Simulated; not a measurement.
Write the native input for the program that does the following.

- Task: single point
- Functional: PBE
- Potentials or basis: built-in PAW earlier set
- Cutoff: 590 eV (not typed: the program's choice for these potentials)
- k mesh: 8 × 8 × 4
- Occupations: fermi-dirac, width 0.05 eV
- Spin: no spin polarisation

The system is Ac2O3.

```xyz
5
Lattice="4.0800 0.0000 0.0000 -2.0400 3.5334 0.0000 0.0000 0.0000 6.3000" Properties=species:S:1:pos:R:3 pbc="T T T"
Ac    2.0400    1.1778    4.8195
Ac    0.0000    2.3556    1.4805
O     2.0400    1.1778    2.3310
O     0.0000    2.3556    3.9690
O     0.0000    0.0000    0.0000
```

The input as run:

input.yaml

```yaml
crystal:
  lattice:
    - [4.08, 0.0, 0.0]
    - [-2.04, 3.5333836474, 0.0]
    - [0.0, 0.0, 6.3]
  atoms:
    - { symbol: Ac, position: [0.6666666667, 0.3333333333, 0.765] }
    - { symbol: Ac, position: [0.3333333333, 0.6666666667, 0.235] }
    - { symbol: O, position: [0.6666666667, 0.3333333333, 0.37] }
    - { symbol: O, position: [0.3333333333, 0.6666666667, 0.63] }
    - { symbol: O, position: [0.0, 0.0, 0.0] }
hamiltonian:
  xc: pbe
  pseudopotentials: { kind: paw }
kpoints:
  mp_grid: { grid: [8, 8, 4] }
scf:
  occupations: { method: fermi_dirac, width: 0.05 }
output:
  forces: true
  stress: true
  eigenvalues: true
  write_density: true
  write_potential: true
  elf: true
  volumetric_format: npy
```

Potentials or basis: built-in PAW earlier set.

The run is started by

```console
$ dft run input.yaml --threads 2 --pin off --max-ram 5120MiB --backend cpu --events-out ev --progress --plain --runs-dir out
```

Results of the run:

```json
{
 "Pressure": "0.4 GPa",
 "Largest force": "1.660 eV/Å",
 "Band gap on the k mesh": "3.43 eV, indirect (least direct gap 3.79 eV)"
}
```

Caveat: spin-orbit coupling is left out, which moves the levels of the heavy elements; forces of over 1 eV/Å show positions far from the minimum, so gaps and moduli don't describe the material at rest.

Wall time 9.3 s on 2 threads of Arm Neoverse V2 (shared host), peak memory 0.61 GiB.
